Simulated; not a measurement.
Structure: Bi₂MoO₆ (Cmce) from a database structure, at its r2SCAN minimum. It is orthorhombic, Cmce (No. 64); conventional cell a = 5.375 Å, b = 16.629 Å, c = 5.386 Å, 13.37 Å³ an atom. Bi is surrounded by 5 O at 2.23–2.39 Å; Mo is surrounded by 6 O at 1.87–1.93 Å; O is surrounded by 1 Mo at 1.87 Å and 1 Bi at 2.39 Å; O is surrounded by 4 Bi at 2.23–2.37 Å; O is surrounded by 2 Mo at 1.93 Å.

3 runs of the program on this cell differ in the functional (and in the settings that go with it). Levels are in eV from each run's valence top; v1 is the last filled band, c1 the first empty one.

Run A, mean stress -2.9 GPa (compression positive):
```
point     v4     v3     v2     v1    c1    c2
    Γ  -0.68  -0.56  -0.31  -0.17  1.68  3.95
    Y  -0.69  -0.69  -0.32  -0.21  1.69  3.85
   C₀  -0.86  -0.44  -0.33  -0.12  4.06  4.20
    Z  -0.73  -0.73  -0.43  -0.43  4.22  4.22
   A₀  -0.23  -0.23   0.00   0.00  3.91  3.91
    T  -0.81  -0.81  -0.38  -0.38  4.22  4.22
```

Run B, mean stress -2.8 GPa (compression positive):
```
point     v4     v3     v2     v1    c1    c2
    Γ  -0.67  -0.56  -0.28  -0.17  1.01  3.23
    Y  -0.69  -0.68  -0.29  -0.20  1.02  3.13
   C₀  -0.84  -0.44  -0.33  -0.12  3.32  3.48
    Z  -0.71  -0.71  -0.43  -0.43  3.49  3.49
   A₀  -0.22  -0.22  -0.01  -0.01  3.19  3.19
    T  -0.79  -0.79  -0.38  -0.38  3.49  3.49
```

Run C, mean stress 0.0 GPa (compression positive):
```
point     v4     v3     v2     v1    c1    c2
    Γ  -0.55  -0.50  -0.23  -0.16  0.46  2.49
    Y  -0.53  -0.52  -0.26  -0.16  0.49  2.41
   C₀  -0.69  -0.41  -0.28  -0.13  2.52  2.72
    Z  -0.62  -0.62  -0.40  -0.40  2.67  2.67
   A₀  -0.20  -0.20  -0.04  -0.04  2.45  2.45
    T  -0.62  -0.62  -0.42  -0.42  2.66  2.66
```

Q: Match the runs to r2SCAN, HSE06, PBE0.

A: A is PBE0, B is HSE06, C is r2SCAN. In order of the gap: r2SCAN 0.46, HSE06 1.01, PBE0 1.68 eV. The stress vanishes for r2SCAN, which relaxed the cell.

No spin polarisation and no zero-point or thermal motion.

Spin-orbit coupling is left out; in compounds of Pb, Bi, Tl or Hg it can lower a gap by up to about 1 eV, split its edges or invert the bands.

The program warns that its thresholds are loose for a hybrid's stress.

The meshes of the hybrids are coarse, so their gaps aren't converged to the digits shown.

Wall time of the runs with 18 atoms in the input: PBE band structure, 12 s; r2SCAN single point, 13 s; PBE relaxation, 14 s; r2SCAN relaxation, 17 s; HSE06 single point, 3.6 min; PBE0 single point, 3.7 min. They ran on one NVIDIA H100 GPU, with 2 threads of AMD EPYC 7R13 (Zen 3). The times give a sense of scale, and aren't a controlled comparison. The hosts were shared, and the program was a development build.
